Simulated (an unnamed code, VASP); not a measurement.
One calculation of Li2Se, two programs

Contents of INCAR:

```
SYSTEM = Li2Se
PREC = Accurate ; ENCUT = 600
EDIFF = 1E-7 ; ISMEAR = -1
SIGMA = 0.05 ; LREAL = .FALSE.
LASPH = .TRUE. ; NELM = 100
ALGO = Fast ; ISIF = 3
LWAVE = .FALSE. ; LCHARG = .FALSE.
GGA = PE ; IBRION = 2
NSW = 40 ; EDIFFG = -0.005
```

The input KPOINTS:

```
regular mesh
0
G
  8 8 8
  0 0 0
```

File POSCAR:

```
Li2Se
1.0
    0.0000000000      3.0025000000      3.0025000000
    3.0025000000      0.0000000000      3.0025000000
    3.0025000000      3.0025000000      0.0000000000
Se Li
1 2
Direct
    0.0000000000      0.0000000000      0.0000000000
    0.7500000000      0.7500000000      0.7500000000
    0.2500000000      0.2500000000      0.2500000000
```

The input input.yaml:

```yaml
crystal:
  lattice:
    - [0.0, 3.0025, 3.0025]
    - [3.0025, 0.0, 3.0025]
    - [3.0025, 3.0025, 0.0]
  atoms:
    - { symbol: Se, position: [0.0, 0.0, 0.0] }
    - { symbol: Li, position: [0.75, 0.75, 0.75] }
    - { symbol: Li, position: [0.25, 0.25, 0.25] }
hamiltonian:
  xc: pbe
  pseudopotentials: { kind: paw }
kpoints:
  mp_grid: { grid: [8, 8, 8] }
scf:
  occupations: { method: fermi_dirac, width: 0.05 }
output:
  forces: true
  stress: true
  eigenvalues: true
  write_density: true
  write_potential: true
  elf: true
  volumetric_format: npy
relax:
  f_tol: 0.01
  max_steps: 40
  cell: { stress_tol: 0.05 }
```

Alike in both runs: task relaxation of cell and atoms; functional PBE; k mesh 8 × 8 × 8; occupations fermi-dirac, width 0.05 eV; no spin polarisation.

```csv
,VASP,unnamed code
version,VASP 6.6.1,unnamed code
potentials or method,"VASP PAW PBE potentials, release 64 (Se, Li_sv)",unnamed-code PAW
plane-wave cutoff (eV),600,420
valence electrons in the cell,12,22
```

VASP gave:

| Quantity | Value |
| --- | --- |
| gap on the k mesh at the Fermi level, each at its own relaxed structure (eV) | 2.97 |
| relaxed volume (Å³/atom) | 18.05 |
| relaxed cell length with the largest relative difference (Å) | 4.246 |

Q: Which values does the unnamed code return?

A: gap on the k mesh at the Fermi level, each at its own relaxed structure (eV): 2.98; relaxed volume (Å³/atom): 18.05; relaxed cell length with the largest relative difference (Å): 4.246.

The two sets of potentials don't hold the same shells in valence.

Caveats: the cutoff is under 1.25 times the usual one of these potentials, so pressure, stress and relaxed cells hold a basis-set (Pulay) error (VASP); the relaxation stopped at its first step, so nothing moved (VASP); the plane-wave basis is chosen anew once the cell has moved, so the energies of steps on either side of that aren't comparable (unnamed code). A k mesh can miss the band edges. As with any semilocal functional, this PBE gap is likely too small.

Cost of the runs:

|  | VASP | unnamed code |
| --- | --- | --- |
| wall time | not given | 1.8 s |
| run on | 1 core | 2 threads |
| processor | Intel Xeon Platinum 8175M (Skylake/Cascade Lake) | Arm Neoverse V2 |
| launch command | `mpirun -np 1 vasp_std > vasp.out` | `dft run input.yaml --threads 2 --pin off --max-ram 5632MiB --backend cpu --events-out ev --progress --plain --runs-dir out` |

Each time is that of a single run on a host shared with other jobs, which can slow it. The unnamed code's time covers its whole relaxation, of 2 steps. The unnamed code was a development build. These times show the scale of the cost.
